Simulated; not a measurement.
SbH₆N₂F₅: 121Sb NMR of the central transition

Cell: a refined structure from the COD whose atoms were relaxed with PBE, the cell held.

```
CELL_PARAMETERS angstrom
5.64900 0.00000 0.00000
0.00000 12.88000 0.00000
0.00000 0.00000 7.03900
ATOMIC_POSITIONS crystal
Sb 0.08939 0.25000 0.97907
Sb 0.41061 0.75000 0.47907
Sb 0.58939 0.25000 0.52093
Sb 0.91061 0.75000 0.02093
H 0.25428 0.98667 0.51680
H 0.24572 0.01333 0.01680
H 0.75428 0.51333 0.98320
H 0.74572 0.48667 0.48320
H 0.74572 0.01333 0.48320
H 0.75428 0.98667 0.98320
H 0.24572 0.48667 0.01680
H 0.25428 0.51333 0.51680
H 0.09877 0.09162 0.58814
H 0.40123 0.90838 0.08814
H 0.59877 0.40838 0.91186
H 0.90123 0.59162 0.41186
H 0.90123 0.90838 0.41186
H 0.59877 0.09162 0.91186
H 0.40123 0.59162 0.08814
H 0.09877 0.40838 0.58814
H 0.10198 0.06243 0.34621
H 0.39802 0.93757 0.84621
H 0.60198 0.43757 0.15379
H 0.89802 0.56243 0.65379
H 0.89802 0.93757 0.65379
H 0.60198 0.06243 0.15379
H 0.39802 0.56243 0.84621
H 0.10198 0.43757 0.34621
N 0.10267 0.03232 0.48731
N 0.39733 0.96768 0.98731
N 0.60267 0.46768 0.01269
N 0.89733 0.53232 0.51269
N 0.89733 0.96768 0.51269
N 0.60267 0.03232 0.01269
N 0.39733 0.53232 0.98731
N 0.10267 0.46768 0.48731
F 0.40457 0.25000 0.09914
F 0.09543 0.75000 0.59914
F 0.90457 0.25000 0.40086
F 0.59543 0.75000 0.90086
F 0.24245 0.35128 0.78602
F 0.25755 0.64872 0.28602
F 0.74245 0.14872 0.71398
F 0.75755 0.85128 0.21398
F 0.75755 0.64872 0.21398
F 0.74245 0.35128 0.71398
F 0.25755 0.85128 0.28602
F 0.24245 0.14872 0.78602
F 0.07056 0.09009 0.12956
F 0.42944 0.90991 0.62956
F 0.57056 0.40991 0.37044
F 0.92944 0.59009 0.87044
F 0.92944 0.90991 0.87044
F 0.57056 0.09009 0.37044
F 0.42944 0.59009 0.62956
F 0.07056 0.40991 0.12956
```

Atom numbers follow the list; atoms alike are taken as one site, whose name carries the number of the first.

Level of theory: DFT, PBE, plane waves and PAW, scalar-relativistic, 420 eV cutoff, Γ-centred 4×2×3 k-points, Fermi–Dirac smearing 0.02 eV.

121Sb has I = 5/2 and Q = -543.0 mb (Pyykkö 2018); at 35.2 T its Larmor frequency is ν₀ = 361.0 MHz (from the bare nuclear moment; shielding lowers the observed one by a per cent or two). Only the quadrupole interaction is simulated: positions count from each site's isotropic chemical shift, and shift anisotropy, dipolar and J coupling are left out.

(1) Simulate the second-order pattern (static powder, Gaussian broadening 600 kHz) of site Sb (3 F at 1.97–2.07 Å; also 2 F at 2.32 Å).

Answers

(1) The calculation gives C_Q = 372 MHz and η = 0.10, so ν_Q = 55.8 MHz and the centre of gravity lies at -6389 ppm (-2306 kHz).

offset (kHz), height and a bar:
```
  -9283.2          0 
  -8905.3          3 #
  -8527.3         22 #######
  -8149.4         54 ################
  -7771.5         70 #####################
  -7393.6         83 #########################
  -7015.6        100 ##############################
  -6637.7         93 ############################
  -6259.8         74 ######################
  -5881.9         63 ###################
  -5503.9         57 #################
  -5126.0         53 ################
  -4748.1         50 ###############
  -4370.1         47 ##############
  -3992.2         46 ##############
  -3614.3         44 #############
  -3236.4         43 #############
  -2858.4         42 #############
  -2480.5         41 ############
  -2102.6         41 ############
  -1724.7         40 ############
  -1346.7         40 ############
   -968.8         40 ############
   -590.9         40 ############
   -213.0         38 ############
    165.0         34 ##########
    542.9         32 ##########
    920.8         33 ##########
   1298.7         34 ##########
   1676.7         36 ###########
   2054.6         39 ############
   2432.5         42 #############
   2810.5         47 ##############
   3188.4         55 ################
   3566.3         71 #####################
   3944.2         92 ############################
   4322.2         74 ######################
   4700.1         27 ########
   5078.0          3 #
   5455.9          0
```

With ν_Q/ν₀ up to 0.15, terms beyond second order are no longer negligible.

Without spin–orbit coupling (the program notes it for Sb) the gradients can shift by some per cent, and by up to a factor of two, as the program warns. With these PAW files V_zz is typically within 2 to 3 % of all-electron values, but misses above 10 % occur on Sb. The entry's hydrogen positions were far off; the other atoms hardly move on relaxation.

The run behind this (56 atoms in its input) took 12 min on one thread of Arm Neoverse V2. Command: `dft run input.yaml --threads 1 --pin off --max-ram 3072MiB --backend cpu --events-out ev --progress --plain --runs-dir out`. The host was shared, so the time is rough. The program was a development build.
